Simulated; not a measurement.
# An input for Al4ZnS7

```yaml
crystal:
  lattice:
    - [15.237119, 0.0, 0.0]
    - [0.0, 6.543228, 0.0]
    - [0.0, 0.0, 6.170175]
  atoms:
    - { symbol: Al, position: [0.125355, 0.152686, 0.577138], spin: 2.0 }
    - { symbol: Al, position: [0.874645, 0.152686, 0.577138] }
    - { symbol: Al, position: [0.374645, 0.847314, 0.077138] }
    - { symbol: Al, position: [0.625355, 0.847314, 0.077138] }
    - { symbol: Al, position: [0.244629, 0.673923, 0.576292] }
    - { symbol: Al, position: [0.755371, 0.673923, 0.576292] }
    - { symbol: Al, position: [0.255371, 0.326077, 0.076292] }
    - { symbol: Al, position: [0.744629, 0.326077, 0.076292] }
    - { symbol: Zn, position: [0.5, 0.746324, 0.611086] }
    - { symbol: Zn, position: [0.0, 0.253676, 0.111086] }
    - { symbol: S, position: [0.370959, 0.816057, 0.446069] }
    - { symbol: S, position: [0.629041, 0.816057, 0.446069] }
    - { symbol: S, position: [0.129041, 0.183943, 0.946069] }
    - { symbol: S, position: [0.870959, 0.183943, 0.946069] }
    - { symbol: S, position: [0.126796, 0.834516, 0.462464] }
    - { symbol: S, position: [0.873204, 0.834516, 0.462464] }
    - { symbol: S, position: [0.373204, 0.165484, 0.962464] }
    - { symbol: S, position: [0.626796, 0.165484, 0.962464] }
    - { symbol: S, position: [0.242801, 0.341445, 0.450347] }
    - { symbol: S, position: [0.757199, 0.341445, 0.450347] }
    - { symbol: S, position: [0.257199, 0.658555, 0.950347] }
    - { symbol: S, position: [0.742801, 0.658555, 0.950347] }
    - { symbol: S, position: [0.5, 0.678627, 0.971094] }
    - { symbol: S, position: [0.0, 0.321373, 0.471094] }
kpoints:
  mp_grid: { grid: [2, 5, 5] }
scf:
  occupations: { method: fermi_dirac, width: 0.02 }
  max_iter: 50
hamiltonian:
  xc: pbe
  pseudopotentials: { kind: paw }
output:
  forces: true
  stress: true
  populations: true
  efg:
    quadrupole_moments_barn: { Al: 0.1466, Zn: 0.122, S: -0.0694 }
    contact_densities: true
```

```sh
dft run input.yaml --threads 1 --pin off --max-ram 2560MiB --backend cpu --events-out ev --progress --plain --runs-dir out
```

Q: What happens when this input is run?

A: The program refused the input. The input holds a moment without spin polarisation. The program says:

```
Error: inconsistent input (magnetization.spin_polarized): false but per-atom `spin:`, `per_species`, `initial_magnetization`, `magnetic_field`, or `spin_locking` is set
```

Against a sound input the change was `crystal.atoms[0].spin`: not typed → 2.0; `scf.max_iter`: not typed → 50.

With the sound settings the run converges and gives V_zz (10²¹ V/m²) Al1 -2.17 (η 0.08), Al5 -2.19 (η 0.14), Zn 13.42 (η 0.05), S11 -10.26 (η 0.18), S15 -8.62 (η 0.81), S19 -9.38 (η 0.10), among others; a site carries the number of its first atom in the input.
